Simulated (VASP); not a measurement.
Crystal: Ti2Sn.

```
CELL_PARAMETERS angstrom
4.65300 0.00000 0.00000
-2.32650 4.02962 0.00000
0.00000 0.00000 5.70000
ATOMIC_POSITIONS crystal
Ti 0.33333 0.66667 0.75000
Ti 0.66667 0.33333 0.25000
Ti 0.00000 0.00000 0.00000
Ti 0.00000 0.00000 0.50000
Sn 0.33333 0.66667 0.25000
Sn 0.66667 0.33333 0.75000
```

```yaml
Program: VASP 6.6.1
Task: relaxation of cell and atoms
Functional: PBE
Potentials_or_basis: VASP PAW PBE potentials, release 64 (Ti_sv, Sn_d)
Cutoff: 520 eV
k_mesh: 8 × 8 × 6
Occupations: gaussian, width 0.1 eV
Spin: no spin polarisation
```

At the start: pressure 4.3 GPa; volume 17.81 Å³/atom.

Q: How do energy, volume and symmetry change on relaxing?

A: Over 5 steps the energy falls by 15.9 meV/atom and the volume is 18.40 Å³/atom (+3.3 %); space group P6_3/mmc (No. 194, to 0.05 Å).

Step by step:
| step | energy change (eV) | largest force (eV/Å) | pressure (GPa) | volume (Å³) |
| --- | --- | --- | --- | --- |
| 1 | 0.0000 | 0.0000 | 4.26 | 106.87 |
| 2 | -0.0458 | 0.0000 | -3.73 | 114.31 |
| 3 | -0.0896 | 0.0000 | -0.71 | 111.15 |
| 4 | -0.0949 | 0.0000 | 0.12 | 110.27 |
| 5 | -0.0952 | 0.0000 | -0.02 | 110.41 |

Final structure:
```
Ti Sn
1.0
     4.75348    0.00000    0.00000
    -2.37674    4.11664    0.00000
     0.00000    0.00000    5.64229
Ti Sn
4 2
Direct
  0.33333 0.66667 0.75000
  0.66667 0.33333 0.25000
  0.00000 0.00000 0.00000
  0.00000 0.00000 0.50000
  0.33333 0.66667 0.25000
  0.66667 0.33333 0.75000
```

Timing: the PBE cell relaxation behind this (6 atoms in its input) took 2.3 min on 4 MPI ranks of AMD EPYC 9R45 (Zen 5). Launch command: `mpirun -np 4 vasp_std > vasp.out`. The host was shared, so the time is rough.
